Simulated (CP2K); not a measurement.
Crystal: BeNi.

```
Ni Be
1.0
     2.58700    0.00000    0.00000
     0.00000    2.58700    0.00000
     0.00000    0.00000    2.58700
Ni Be
1 1
Cartesian
  1.2935 1.2935 1.2935
  0.0000 0.0000 0.0000
```

The cell comes from a database or a generator and needn't be the stable form of this composition.

- Program: CP2K 2026.2
- Task: single point
- Functional: PBEsol
- Potentials or basis: GTH_POTENTIALS Ni GTH-PBE-q18; POTENTIAL_UZH Be GTH-PBE-q4; TZVP-MOLOPT-SR-GTH, TZVP-MOLOPT-PBE-GTH basis
- Density cutoff: 11565 eV
- k mesh: 10 × 10 × 10
- Occupations: fermi-dirac, width 0.05 eV
- Spin: collinear spin, ferromagnetic start
- Starting moments: [1.0, 0.0] μB

On this cell: pressure 0.7 GPa; largest force zero by symmetry; net moment 0.00 μB per cell.

The same run follows on a disturbed copy (atoms moved at random, drawn with an rms of 0.05 Å):

```
Ni Be
1.0
     2.58700    0.00000    0.00000
     0.00000    2.58700    0.00000
     0.00000    0.00000    2.58700
Ni Be
1 1
Direct
  0.50299 0.51025 0.51094
  0.01814 0.01334 0.98009
```

Question: What does the disturbed cell give?

Answer: The energy moves by +15.6 meV/atom; pressure 1.3 GPa; largest force 0.659 eV/Å; net moment 0.00 μB per cell.

Forces in eV/Å, atoms in the order of the input:
```
Ni   0.266  0.050 -0.591
Be  -0.292 -0.059  0.588
```

Stress tensor (GPa, compression positive):
```
 1.52  0.06 -0.61
 0.06  1.65 -0.12
-0.61 -0.12  0.89
```

Caveats: the potentials were made for another functional, which shifts forces and pressure; the basis of atomic orbitals isn't converged, which shifts pressures, moduli and gaps.

Time and hardware: of two timed runs behind this (PBEsol single point; inputs of 2 atoms), the shorter took 2.2 min of wall time and the longer 3.1 min, on one thread of Intel Xeon Platinum 8488C (Sapphire Rapids). Launch command: `OMP_NUM_THREADS=1 cp2k.psmp -i beni_scf.inp -o beni_scf.out`. The hosts were shared with other jobs.
